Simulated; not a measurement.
Mn on an In site in In$_{2}$O$_{3}$

Computed with DFT PBE, scalar-relativistic, plane waves, PAW. Run with 420 eV cutoff, 2×2×2 k-mesh, shifted by half a step, Gaussian smearing of 0.01 eV, collinear spin.

Host crystal, relaxed:

```cif
data_structure
_symmetry_space_group_name_H-M 'P 1'
_symmetry_Int_Tables_number 1
_cell_length_a 5.8786
_cell_length_b 5.8786
_cell_length_c 5.8786
_cell_angle_alpha 56.614
_cell_angle_beta 56.614
_cell_angle_gamma 56.614
_cell_volume 132.41
loop_
_atom_site_label
_atom_site_type_symbol
_atom_site_fract_x
_atom_site_fract_y
_atom_site_fract_z
_atom_site_occupancy
In1 In 0.64280 0.64280 0.64280 1
In2 In 0.85720 0.85720 0.85720 1
In3 In 0.35720 0.35720 0.35720 1
In4 In 0.14280 0.14280 0.14280 1
O1 O 0.04657 0.75000 0.45343 1
O2 O 0.75000 0.45343 0.04657 1
O3 O 0.45343 0.04657 0.75000 1
O4 O 0.95343 0.25000 0.54657 1
O5 O 0.54657 0.95343 0.25000 1
O6 O 0.25000 0.54657 0.95343 1
```

Supercell of 40 atoms, rows in host cell vectors: -1 1 1; 1 -1 1; 1 1 -1. Atoms relax at the host's cell, keeping the symmetry that the supercell leaves at the site. The cell is small, so energies carry finite-size errors of tenths of an eV. The host's Kohn–Sham gap is 0.96 eV.

Defect: Mn on an In site, charge +1.

Command:

```bash
dft run input.yaml --threads 4 --pin off --max-ram 10240MiB --backend cpu --events-out ev --progress --plain --runs-dir out
```

The input:

```yaml
crystal:
  lattice:
    - [-5.575235333, -3.2188636203, 4.9190313857]
    - [5.575235333, -3.2188636203, 4.9190313857]
    - [0.0, 6.4377272406, 4.9190313857]
  atoms:
    - { symbol: Mn, position: [0.6488320895, 0.6488320895, 0.6488320895], spin: 4.0 }
    - { symbol: In, position: [0.1432536042, 0.1430498654, 0.6437828242] }
    - { symbol: In, position: [0.1430498654, 0.6437828242, 0.1432536042] }
    - { symbol: In, position: [0.6437828242, 0.1432536042, 0.1430498654] }
    - { symbol: In, position: [0.8562307163, 0.8562307163, 0.8562307163] }
    - { symbol: In, position: [0.3610818937, 0.3607374404, 0.8545673912] }
    - { symbol: In, position: [0.3607374404, 0.8545673912, 0.3610818937] }
    - { symbol: In, position: [0.8545673912, 0.3610818937, 0.3607374404] }
    - { symbol: In, position: [0.3572421243, 0.3572421243, 0.3572421243] }
    - { symbol: In, position: [0.8543261259, 0.8547725969, 0.3606972652] }
    - { symbol: In, position: [0.8547725969, 0.3606972652, 0.8543261259] }
    - { symbol: In, position: [0.3606972652, 0.8543261259, 0.8547725969] }
    - { symbol: In, position: [0.1424414001, 0.1424414001, 0.1424414001] }
    - { symbol: In, position: [0.6419188095, 0.6426931865, 0.1426699964] }
    - { symbol: In, position: [0.6426931865, 0.1426699964, 0.6419188095] }
    - { symbol: In, position: [0.1426699964, 0.6419188095, 0.6426931865] }
    - { symbol: O, position: [0.6013917731, 0.2485267289, 0.3977388039] }
    - { symbol: O, position: [0.1025645611, 0.750408002, 0.3994306735] }
    - { symbol: O, position: [0.1002353199, 0.2520870069, 0.8977358759] }
    - { symbol: O, position: [0.6042766817, 0.7424840814, 0.8915139127] }
    - { symbol: O, position: [0.2485267289, 0.3977388039, 0.6013917731] }
    - { symbol: O, position: [0.7424840814, 0.8915139127, 0.6042766817] }
    - { symbol: O, position: [0.750408002, 0.3994306735, 0.1025645611] }
    - { symbol: O, position: [0.2520870069, 0.8977358759, 0.1002353199] }
    - { symbol: O, position: [0.3977388039, 0.6013917731, 0.2485267289] }
    - { symbol: O, position: [0.8977358759, 0.1002353199, 0.2520870069] }
    - { symbol: O, position: [0.8915139127, 0.6042766817, 0.7424840814] }
    - { symbol: O, position: [0.3994306735, 0.1025645611, 0.750408002] }
    - { symbol: O, position: [0.4156013625, 0.7404332227, 0.6031209172] }
    - { symbol: O, position: [0.897127129, 0.246737933, 0.6019791395] }
    - { symbol: O, position: [0.8964873748, 0.7479164058, 0.1029813895] }
    - { symbol: O, position: [0.3989099144, 0.2519608373, 0.1000536234] }
    - { symbol: O, position: [0.6031209172, 0.4156013625, 0.7404332227] }
    - { symbol: O, position: [0.1029813895, 0.8964873748, 0.7479164058] }
    - { symbol: O, position: [0.1000536234, 0.3989099144, 0.2519608373] }
    - { symbol: O, position: [0.6019791395, 0.897127129, 0.246737933] }
    - { symbol: O, position: [0.7404332227, 0.6031209172, 0.4156013625] }
    - { symbol: O, position: [0.2519608373, 0.1000536234, 0.3989099144] }
    - { symbol: O, position: [0.246737933, 0.6019791395, 0.897127129] }
    - { symbol: O, position: [0.7479164058, 0.1029813895, 0.8964873748] }
  host:
    lattice:
      - [2.7876176665, 1.6094318101, 4.9190313857]
      - [-2.7876176665, 1.6094318101, 4.9190313857]
      - [0.0, -3.2188636203, 4.9190313857]
    atoms:
      - { symbol: In, position: [0.6427970982, 0.6427970982, 0.6427970982] }
      - { symbol: In, position: [0.8572029018, 0.8572029018, 0.8572029018] }
      - { symbol: In, position: [0.3572029018, 0.3572029018, 0.3572029018] }
      - { symbol: In, position: [0.1427970982, 0.1427970982, 0.1427970982] }
      - { symbol: O, position: [0.0465672022, 0.75, 0.4534327978] }
      - { symbol: O, position: [0.75, 0.4534327978, 0.0465672022] }
      - { symbol: O, position: [0.4534327978, 0.0465672022, 0.75] }
      - { symbol: O, position: [0.9534327978, 0.25, 0.5465672022] }
      - { symbol: O, position: [0.5465672022, 0.9534327978, 0.25] }
      - { symbol: O, position: [0.25, 0.5465672022, 0.9534327978] }
total_charge: 1
basis:
  ecutwfc: 420
  xc_grid: 2
kpoints:
  mp_grid: { grid: [2, 2, 2], shift: [0.5, 0.5, 0.5] }
hamiltonian:
  xc: pbe
scf:
  occupations: { method: gaussian, width: 0.01 }
output:
  forces: true
  stress: false
  eigenvalues: true
  populations: true
  charged_corrections:
    defect_position: [0.6427971, 0.6427971, 0.6427971]
    epsilon: [[12.976, 0.0, 0.0], [0.0, 12.976, 0.0], [0.0, 0.0, 16.5157]]
  write_density: true
  write_potential: true
  elf: true
  volumetric_format: npy
magnetization:
  spin_polarized: true
relax:
  adjacent_minimum: "off"
  f_tol: 0.025
  max_steps: 45
```

From the output:

```
Warning: RAYON_NUM_THREADS=4 ignored (pool sized by the plan → 4); use --threads N
Crystal: 40 atoms, lattice volume = 529.659 Å³
Basis set: ecut = 420 eV, 10397 PW (Γ), exchange–correlation on 120×120×120 points (8 copies of the dense FFT grid, shifted against one another)
Bands: 219, of which v1, the nominal top of the filled ones, is band 177 counted from 1 (176 counted from 0)
Symmetry: 3 space group operations
Space group: R3 (ITA 146), of the structure as read, at distance tolerance 8.1e-5 Å
k-points: 2 of 8 (time reversal used)
relax step   1: F+E_penalty+E_count = -101495.97060160 eV  Δ(F+E_penalty+E_count) = +0.000e0 eV  max|allowed force component| = 1.284e0 eV/Å  Δτ_max = 0.0000 Å
relax step   2: F+E_penalty+E_count = -101496.36921563 eV  Δ(F+E_penalty+E_count) = -3.986e-1 eV  max|allowed force component| = 6.037e-1 eV/Å  Δτ_max = 0.0712 Å
relax step   3: F+E_penalty+E_count = -101496.46003002 eV  Δ(F+E_penalty+E_count) = -9.081e-2 eV  max|allowed force component| = 2.102e-1 eV/Å  Δτ_max = 0.0798 Å
relax step   4: F+E_penalty+E_count = -101496.47801737 eV  Δ(F+E_penalty+E_count) = -1.799e-2 eV  max|allowed force component| = 1.219e-1 eV/Å  Δτ_max = 0.0153 Å
relax step   5: F+E_penalty+E_count = -101496.48302273 eV  Δ(F+E_penalty+E_count) = -5.005e-3 eV  max|allowed force component| = 6.358e-2 eV/Å  Δτ_max = 0.0087 Å
relax step   6: F+E_penalty+E_count = -101496.48777112 eV  Δ(F+E_penalty+E_count) = -4.748e-3 eV  max|allowed force component| = 1.840e-2 eV/Å  Δτ_max = 0.0201 Å
relax step   7: F+E_penalty+E_count = -101496.48777112 eV  Δ(F+E_penalty+E_count) = -3.347e-10 eV  max|allowed force component| = 1.841e-2 eV/Å  Δτ_max = 0.0000 Å
SCF converged after 2 iterations
Free energy (F): -101496.487771 eV
E sigma→0 (E₀):  -101496.487771 eV
Fermi energy:    9.413995 eV
```

The relaxation gained 0.52 eV in 7 steps. The run took 4.1 min on 4 threads of Arm Neoverse V2, with other jobs on the host, peak memory 2.5 GiB.